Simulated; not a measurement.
CuO: checking an input

System: CuO, a measured crystal structure (space group C2/c); the cell holds 4 atoms. Source: COD entry 9016105; it may be a high-temperature, high-pressure or metastable form.

All numbers below come from DFT, PBE, PAW, plane waves, scalar-relativistic.

```yaml
crystal:
  lattice:
    - [2.34165, -1.7104, 0.0]
    - [2.34165, 1.7104, 0.0]
    - [-0.85251, 0.0, 5.05806]
  atoms:
    - { symbol: Cu, position: [0.0, 0.5, 0.0], spin: 1.0 }
    - { symbol: Cu, position: [0.5, 0.0, 0.5], spin: 1.0 }
    - { symbol: O, position: [0.5821, 0.4179, 0.25] }
    - { symbol: O, position: [0.4179, 0.5821, 0.75] }
magnetization:
  spin_polarized: true
hamiltonian:
  xc: pbe
  pseudopotentials: { kind: paw }
basis:
  ecutwfc: 420
kpoints:
  mp_grid: { grid: [7, 7, 4] }
scf:
  occupations: { method: fermi_dirac, width: 0.1 }
  lower_state_search: "off"
  mixing: { beta: -0.3 }
output:
  forces: true
  stress: true
```

A semilocal functional without U tends to delocalise d and f electrons, and can give a metal where the real compound is an insulator. Only one magnetic start was run, with no search, so the state need not be the lowest.

Launched as:
```sh
dft run input.yaml --threads 2 --pin off --max-ram 5120MiB --backend cpu --events-out ev --progress --plain --runs-dir out
```

Machine: 2 threads of AMD EPYC 7B13 (Zen 3), with other jobs on the host.

Task: Does the program run this input?

Result: No, it refuses it: invalid value for `scf.mixing.beta`: must be finite and in (0, 1]; got -0.3

Task: What has to change?

Result: The fault: negative β. The mixing step has to be positive. Without it the same cell converges in 19 iterations, non-magnetic, no gap on the k-mesh.
